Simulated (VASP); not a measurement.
# Ge in VASP: one cell, several levels of theory, part 1 of 2

Ge (diamond) is computed at one geometry. Runs: PBE, r2SCAN.

The runs shown are made with VASP 6.6.1. PAW datasets, plane waves. (Simulation; spin polarisation is off.)

**Experimental background.**

The values are for bulk germanium in the cubic diamond structure (Fd-3m); all but the Raman line are taken from reference works and serve as general guides rather than fine tests. The room-temperature lattice constant is 0.5658 nm [5] and the density at 298 K is 5.3234 g/cm³ [6]; the two agree to within 0.1%. At room temperature the linear thermal expansion coefficient is 5.8 × 10⁻⁶ /K and the specific heat is 0.31 J/(g K) [7]. The room-temperature elastic constants are C11 = 1.289, C12 = 0.483 and C44 = 0.671, in units of 10¹² dyn/cm² [3]. Coherent inelastic neutron scattering at room temperature puts the zone-centre optical phonon at 9.02 ± 0.02 THz [1]. Micro-Raman scattering with 488 nm excitation gives 301 cm⁻¹ for the same mode in a bulk reference sample [8], which agrees within the neutron uncertainty. At X the neutron frequencies are 2.38 ± 0.02 THz (TA), 7.14 ± 0.02 THz (the degenerate LA/LO mode) and 8.17 ± 0.03 THz (TO) [1]. At L they are 1.87 ± 0.02 THz (TA), 6.63 ± 0.04 THz (LA), 7.27 ± 0.02 THz (the optical mode of L1 symmetry) and 8.55 ± 0.03 THz (TO) [1].

The fundamental gap is indirect, from Γ8 to L6, and magnetotransmission at 1.5 K gives 0.744 ± 0.001 eV [4]. The 1S indirect exciton, measured at 2.1 and 5.1 K, lies at 0.74046 ± 0.00003 eV [4], lower by the exciton binding energy of roughly 4 meV, so it is not itself the band gap. The direct gap at Γ, from magnetoabsorption, is 0.898 ± 0.001 eV at 1.5 K and 0.805 ± 0.001 eV at 293 K [4], a fall of 0.093 eV on warming. Electroreflectance at 10 K gives a valence-band spin-orbit splitting of 0.297 eV [4]. A static calculation without spin-orbit coupling misses the rise of the valence-band top by a third of this splitting, about 0.1 eV, as well as the zero-point lowering of the gaps, and both omissions make its gaps larger. The pressure coefficients are 5 × 10⁻⁶ eV cm²/kgf for the indirect gap and 12 × 10⁻⁶ eV cm²/kgf for the direct gap [9], or about 0.05 and 0.12 eV/GPa. The static dielectric constant at room temperature is 16.0 [7].

Cyclotron and magnetophonon resonance over 30–100 K give electron masses at the L minimum of 0.0807 ± 0.0008 m0 (transverse) and 1.57 ± 0.03 m0 (longitudinal) [2]. At 30 K the electron mass at Γ is 0.0380 ± 0.0005 m0 from piezomagnetoreflectance, and the split-off hole mass is 0.095 ± 0.007 m0 from piezomagnetoabsorption [2]. Cyclotron resonance at 4 K, with the field along [100], [110] and [111] in turn, gives heavy-hole masses of 0.284 ± 0.001, 0.352 ± 0.004 and 0.376 ± 0.001 m0, and light-hole masses of 0.0438 ± 0.0003, 0.0430 ± 0.0003 and 0.0426 ± 0.0002 m0 [2]. These hole masses describe orbits around the field direction, not the band curvature along it.

Sources

[1] a printed reference work, on heat capacities and phonon frequencies of group IV semiconductors
[2] a printed reference work, on effective masses and transport in group IV semiconductors
[3] a printed reference work, on silicon and semiconductor properties for mechanical sensors
[4] a printed reference work, on band gaps and excitons of Group IV semiconductors
[5] a printed reference work, on introduction to compound semiconductors and their properties
[6] a printed reference work, on unit conversions and silicon and germanium properties
[7] a printed reference work, on semiconductor property tables for germanium, silicon, gallium arsenide
[8] "Defect-free high Sn-content GeSn on insulator grown by rapid melting growth" (2016, doi:10.1038/srep38386)
[9] a printed reference work, on pressure dependence of semiconductor energy gaps

The values used for the comparison:

“Temperature-dependent photoluminescence in Ge: experiment and theory”, 2020, arxiv:2003.00143 reports, for a bulk crystal of Ge at 0 K: band gap 0.744 eV (indirect).

How close the calculation comes is told below.

## 1. The structure to begin with

The cell comes from an earlier relaxation with r2SCAN in another program.

It is cubic, Fd-3m (No. 227); conventional cell a = 5.674 Å, 22.83 Å³ an atom. Around Ge lie 4 Ge at 2.46 Å.

The structure in full:

```xyz
2
Lattice="0.0000 2.8369 2.8369 2.8369 0.0000 2.8369 2.8369 2.8369 0.0000" Properties=species:S:1:pos:R:3 pbc="T T T"
Ge    0.0000    0.0000    0.0000
Ge    1.4184    1.4184    1.4184
```

## 2. PBE

The input, INCAR:

```
ENCUT = 520.000000
SIGMA = 0.020000
EDIFF = 1.00e-07
GGA = PE
PREC = Accurate
IBRION = -1
ISIF = 2
ISMEAR = -1
NBANDS = 21
NELM = 120
NSW = 0
LASPH = .TRUE.
LCHARG = .FALSE.
LWAVE = .FALSE.
LREAL = .FALSE.
```

The input, KPOINTS:

```
KPOINTS created by Atomic Simulation Environment
0
Gamma
8 8 8
0 0 0
```

The input, KPOINTS_OPT:

```
special points
6
Reciprocal
0.0000000000 0.0000000000 0.0000000000 1
0.5000000000 0.0000000000 0.5000000000 1
0.6250000000 0.2500000000 0.6250000000 1
0.3750000000 0.3750000000 0.7500000000 1
0.5000000000 0.5000000000 0.5000000000 1
0.5000000000 0.2500000000 0.7500000000 1
```

The input, POSCAR:

```
Ge
 1.0000000000000000
    -0.0000000000000000    2.8368735120893840    2.8368735120893840
     2.8368735120893840    0.0000000000000000    2.8368735120893840
     2.8368735120893840    2.8368735120893840   -0.0000000000000000
 Ge
   2
Cartesian
  0.0000000000000000 -0.0000000000000000 -0.0000000000000000
  1.4184367560446920  1.4184367560446920  1.4184367560446920
```

The run uses the recommended PBE PAW datasets (28 valence electrons a neutral cell).

On the command line:

```console
mpirun -np 1 vasp_std
```

Standard output, without the iteration lines:

```text
POSCAR found type information on POSCAR Ge
 POSCAR found :  1 types and       2 ions
 LDA part: xc-table for (Slater+PW92), standard interpolation
 POSCAR, INCAR and KPOINTS ok, starting setup
 FFT: planning ... GRIDC
 FFT: planning ... GRID_SOFT
 FFT: planning ... GRID
 WAVECAR not read
 entering main loop
 Start KPOINTS_OPT (optional k-point list driver)
k-point batch [1-6\6]
```

OSZICAR:

```text
N       E                     dE             d eps       ncg     rms          rms(c)
DAV:   1     0.187710365834E+03    0.18771E+03   -0.14462E+04  1345   0.362E+03
DAV:   2     0.187469796928E+02   -0.16896E+03   -0.16453E+03  1223   0.624E+02
DAV:   3    -0.816619119019E+01   -0.26913E+02   -0.26729E+02  1413   0.143E+02
DAV:   4    -0.907697465567E+01   -0.91078E+00   -0.91027E+00  1363   0.307E+01
DAV:   5    -0.909228492350E+01   -0.15310E-01   -0.15310E-01  1383   0.438E+00    0.317E+00
DAV:   6    -0.903499738607E+01    0.57288E-01   -0.21227E-02  1381   0.143E+00    0.188E+00
DAV:   7    -0.900492485486E+01    0.30073E-01   -0.47476E-02  1339   0.196E+00    0.148E-01
DAV:   8    -0.900666904579E+01   -0.17442E-02   -0.60472E-03  1348   0.956E-01    0.428E-02
DAV:   9    -0.900681193592E+01   -0.14289E-03   -0.21513E-04  1417   0.205E-01    0.160E-02
DAV:  10    -0.900683374725E+01   -0.21811E-04   -0.44515E-05  1336   0.770E-02    0.612E-03
DAV:  11    -0.900683551541E+01   -0.17682E-05   -0.69241E-06  1521   0.444E-02    0.174E-03
DAV:  12    -0.900683554904E+01   -0.33631E-07   -0.21906E-07  1127   0.801E-03
   1 F= -.90068355E+01 E0= -.90067533E+01  d E =-.164561E-03
       N       E                     dE             ncg
DAV:   1    -0.186469884369E+03   -0.63561E+04      267
DAV:   2    -0.122056832912E+04   -0.10341E+04      252
DAV:   3    -0.138556766133E+04   -0.16500E+03      267
DAV:   4    -0.139098110340E+04   -0.54134E+01      307
DAV:   5    -0.139107482241E+04   -0.93719E-01      272
DAV:   6    -0.139107741133E+04   -0.25889E-02      302
DAV:   7    -0.139107752116E+04   -0.10984E-03      282
DAV:   8    -0.139107752685E+04   -0.56846E-05      307
DAV:   9    -0.139107752718E+04   -0.32918E-06      292
DAV:  10    -0.139107752719E+04   -0.13255E-07      206
```

The lines after F= are the extra pass for the points of KPOINTS_OPT, at fixed density; their E is not a total energy.

OUTCAR, selected sections:

```text
k-points           NKPTS =     29   k-points in BZ     NKDIM =     29   number of bands    NBANDS=     21

   NELECT =      28.0000    total number of electrons

   dimension x,y,z NGX =    30 NGY =   30 NGZ =   30
   dimension x,y,z NGXF=    60 NGYF=   60 NGZF=   60

  energy-cutoff  :      520.00
  volume of cell :       45.66
      direct lattice vectors                 reciprocal lattice vectors
     0.000000000  2.836873512  2.836873512    -0.176250368  0.176250368  0.176250368
     2.836873512  0.000000000  2.836873512     0.176250368 -0.176250368  0.176250368
     2.836873512  2.836873512  0.000000000     0.176250368  0.176250368 -0.176250368

 k-points in reciprocal lattice and weights: KPOINTS created by Atomic Simulation Env
   0.00000000  0.00000000  0.00000000       0.002
   0.12500000  0.00000000  0.00000000       0.016
   0.25000000  0.00000000  0.00000000       0.016
   0.37500000  0.00000000  0.00000000       0.016
   0.50000000  0.00000000  0.00000000       0.008
   0.12500000  0.12500000  0.00000000       0.012
   0.25000000  0.12500000  0.00000000       0.047
   0.37500000  0.12500000  0.00000000       0.047
[... 21 more k-points ...]

 E-fermi :   4.9283

 k-point     1 :       0.0000    0.0000    0.0000
  band No.  band energies     occupation
      1     -19.8892      2.00000
      2     -19.8892      2.00000
      3     -19.8892      2.00000
      4     -19.8537      2.00000
      5     -19.8537      2.00000
      6     -19.6476      2.00000
      7     -19.6476      2.00000
      8     -19.6476      2.00000
      9     -19.6349      2.00000
     10     -19.6349      2.00000
     11      -7.7951      2.00000
     12       4.8708      1.89327
     13       4.9129      1.36699
     14       4.9129      1.36678
     15       4.9129      1.36678
     16       7.4630      0.00000
     17       7.4630      0.00000
     18       7.4630      0.00000
     19      11.3189      0.00000
     20      14.3719      0.00000
     21      14.3719      0.00000

 k-point     2 :       0.1250    0.0000    0.0000
  band No.  band energies     occupation
      1     -19.8971      2.00000
      2     -19.8971      2.00000
      3     -19.8867      2.00000
      4     -19.8426      2.00000
      5     -19.8426      2.00000
      6     -19.6594      2.00000
      7     -19.6594      2.00000
      8     -19.6505      2.00000
      9     -19.6248      2.00000
     10     -19.6248      2.00000
     11      -7.6064      2.00000
     12       2.5473      2.00000
     13       4.5816      2.00000
     14       4.5816      2.00000
     15       5.9161      0.00000
     16       7.9070      0.00000
     17       7.9070      0.00000
     18       8.3774      0.00000
     19      12.2408      0.00000
     20      13.4816      0.00000
     21      13.4816      0.00000

 k-point     3 :       0.2500    0.0000    0.0000
  band No.  band energies     occupation
      1     -19.9070      2.00000
      2     -19.9070      2.00000
      3     -19.8807      2.00000
      4     -19.8258      2.00000
      5     -19.8258      2.00000
      6     -19.6729      2.00000
      7     -19.6729      2.00000
      8     -19.6575      2.00000
      9     -19.6148      2.00000
     10     -19.6148      2.00000
     11      -7.0590      2.00000
     12       0.2074      2.00000
     13       4.0392      2.00000
     14       4.0392      2.00000
     15       5.5582      0.00000
     16       8.5364      0.00000
     17       8.5364      0.00000
     18      10.5016      0.00000
     19      12.9220      0.00000
     20      13.2323      0.00000
     21      13.2323      0.00000

 k-point     4 :       0.3750    0.0000    0.0000
  band No.  band energies     occupation
      1     -19.9119      2.00000
      2     -19.9119      2.00000
      3     -19.8745      2.00000
      4     -19.8155      2.00000
      5     -19.8155      2.00000
      6     -19.6800      2.00000
      7     -19.6800      2.00000
      8     -19.6648      2.00000
      9     -19.6095      2.00000
     10     -19.6095      2.00000
     11      -6.2581      2.00000
     12      -1.7276      2.00000
     13       3.6545      2.00000
     14       3.6545      2.00000
     15       5.2001      0.00000
     16       8.6889      0.00000
     17       8.6889      0.00000
     18      12.1540      0.00000
     19      13.1741      0.00000
     20      14.3955      0.00000
     21      14.3955      0.00000

 k-point     5 :       0.5000    0.0000    0.0000
  band No.  band energies     occupation
      1     -19.9131      2.00000
      2     -19.9131      2.00000
      3     -19.8719      2.00000
      4     -19.8127      2.00000
      5     -19.8127      2.00000
      6     -19.6816      2.00000
      7     -19.6816      2.00000
      8     -19.6678      2.00000
      9     -19.6081      2.00000
     10     -19.6081      2.00000
     11      -5.7266      2.00000
     12      -2.6449      2.00000
     13       3.5206      2.00000
     14       3.5206      2.00000
     15       5.0717      0.00154
     16       8.6566      0.00000
     17       8.6566      0.00000
     18      12.0417      0.00000
     19      15.4288      0.00000
     20      15.9007      0.00000
     21      16.0920      0.00000

 k-point     6 :       0.1250    0.1250    0.0000
  band No.  band energies     occupation
      1     -19.8964      2.00000
      2     -19.8948      2.00000
      3     -19.8948      2.00000
      4     -19.8450      2.00000
      5     -19.8306      2.00000
      6     -19.6812      2.00000
      7     -19.6428      2.00000
      8     -19.6392      2.00000
      9     -19.6392      2.00000
     10     -19.6203      2.00000
     11      -7.5425      2.00000
     12       2.5061      2.00000
     13       4.0487      2.00000
     14       4.0487      2.00000
     15       6.8202      0.00000
     16       7.1108      0.00000
     17       8.6461      0.00000
     18       8.6461      0.00000
     19      12.2926      0.00000
     20      12.5313      0.00000
     21      14.6362      0.00000

[... the tables of k-points 7 to 29 left out ...]

  Total        0.8316681      0.8316681      0.8316681      0.0000000      0.0000000      0.0000000
  in kB       29.1817099     29.1817099     29.1817099      0.0000000      0.0000000      0.0000000
  external PRESSURE =      29.1817099 kB  Pullay stress =       0.0000000 kB

 POSITION                                       TOTAL-FORCE (eV/Angst)
 -----------------------------------------------------------------------------------
      0.00000      0.00000      0.00000        -0.000000     -0.000000     -0.000000
      1.41844      1.41844      1.41844         0.000000      0.000000      0.000000
 -----------------------------------------------------------------------------------
    total drift:                                0.000000      0.000000      0.000000

  FREE ENERGIE OF THE ION-ELECTRON SYSTEM (eV)
  ---------------------------------------------------
  free  energy   TOTEN  =        -9.0068355490 eV

  energy  without entropy=       -9.0066709885  energy(sigma->0) =       -9.00675327
```

Wall time 34 s (1 MPI rank of Intel Xeon Platinum 8488C, shared host); peak memory 0.18 GiB.

The levels at the points of KPOINTS_OPT are read from vasprun.xml.

Near the gap, in eV above the top of the last filled band v; c is the band after it:

| point | v−1 | v | c | c+1 |
| --- | --- | --- | --- | --- |
| Γ | 0.00 | 0.00 | 0.00 | 2.55 |
| X | -3.04 | -3.04 | 0.76 | 0.76 |
| U | -4.29 | -2.61 | 1.17 | 4.07 |
| K | -4.29 | -2.61 | 1.17 | 4.07 |
| L | -1.39 | -1.39 | 0.16 | 3.74 |
| W | -3.86 | -3.86 | 4.29 | 4.29 |

PBE leaves no gap to speak of (0.000 eV). The pressure is 2.92 GPa; the forces vanish within 0.01 eV/Å.

(Continued in part 2 of 2.)
